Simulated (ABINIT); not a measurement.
GaAs:

```xyz
4
Lattice="3.9936 0.0000 0.0000 -1.9968 3.4586 0.0000 0.0000 0.0000 6.5861" Properties=species:S:1:pos:R:3 pbc="T T T"
As    1.9968    1.1529    5.7564
As    0.0000    2.3057    2.4633
Ga    1.9968    1.1529    3.2929
Ga    0.0000    2.3057    6.5860
```

Measurements of this composition are mostly on another form, of space group No. 216.

Base run:

- Program: ABINIT 10.8.3 (patched build)
- Functional: PBE
- Potentials or basis: JTH PAW PBE v2.0
- Cutoff: 463 eV
- k mesh: 10 × 10 × 5
- Occupations: fermi-dirac, width 0.05 eV
- Spin: no spin polarisation

Its results: band gap on the k mesh 0.46 eV, direct; pressure 2.7 GPa; largest force 0.016 eV/Å.

The run is repeated on the same cell with these changes: k mesh from 10 × 10 × 5 to 3 × 3 × 2. What comes out?

Band gap on the k mesh 0.45 eV, direct; pressure 3.3 GPa; largest force 0.066 eV/Å.

Caveats: some runs use coarse meshes; an odd mesh through Γ misses points on the zone boundary, where band edges often lie (some runs).

Of two timed runs behind this (PBE single point; inputs of 4 atoms), the shorter took 17 s of wall time and the longer 1.7 min, on one thread of Arm Neoverse V2. Launch command: `abinit run.abi > log 2>&1`. The hosts were shared, so the times are rough.
